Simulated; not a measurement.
# H₂Se on several surfaces: where does it stick?

Plane-wave DFT, PBE+D3(BJ), scalar-relativistic PAW potentials, cutoff 420 eV, no spin-orbit coupling; no spin polarisation. One H₂Se on the relaxed slab of each surface, relaxed from 2 to 3 starts; the lowest end is kept. E_ads counts from the clean slab and the free molecule, negative is bound, no zero-point or thermal terms.

| surface | area per molecule (Å²) | slab thickness (Å) |
| --- | --- | --- |
| GaN (P6_3mc)(100), top plane GaN | 33 | 6.5 |
| Ir (Fm-3m)(111), top plane Ir | 26 | 4.4 |
| Ge (Fd-3m)(110), top plane Ge | 46 | 6.0 |

Q: Order the surfaces by binding, and say what becomes of the molecule.

A:
| surface | E_ads (eV) | ends as | lowest atom over the slab (Å) |
| --- | --- | --- | --- |
| GaN (P6_3mc)(100), top plane GaN | -2.91 | H + HSe | 0.83 |
| Ir (Fm-3m)(111), top plane Ir | -2.44 | H + HSe | 1.55 |
| Ge (Fd-3m)(110), top plane Ge | -1.90 | H + HSe | 0.87 |

Q: What does that mean for selective growth or etching at 400 K?

A: Where it came apart without a barrier in the relaxation, the energy is that of a reaction, and the way back is recombination. The spread of 1.01 eV between the strongest and the weakest surface is 29 k_BT, which favours GaN (P6_3mc)(100), top plane GaN. Selectivity in a process also hangs on barriers, coverage, defects and the groups that really cover the surface; few starts were tried, so lower ends can exist.

Spin-orbit coupling, left out, matters for the members with heavy elements. The ideal cut has dangling bonds and almost no gap in Ge (Fd-3m)(110), top plane Ge; real faces reconstruct or are closed and bind more weakly. Slabs are thin, meshes coarse (errors of a tenth or two of an eV), and their faces ideal or simply closed, not reconstructed as in a reactor.

Cost: about 620 core-minutes for the runs cited, on Arm Neoverse V1, Intel Xeon Platinum 8488C (Sapphire Rapids), Arm Neoverse V2 (shared hosts).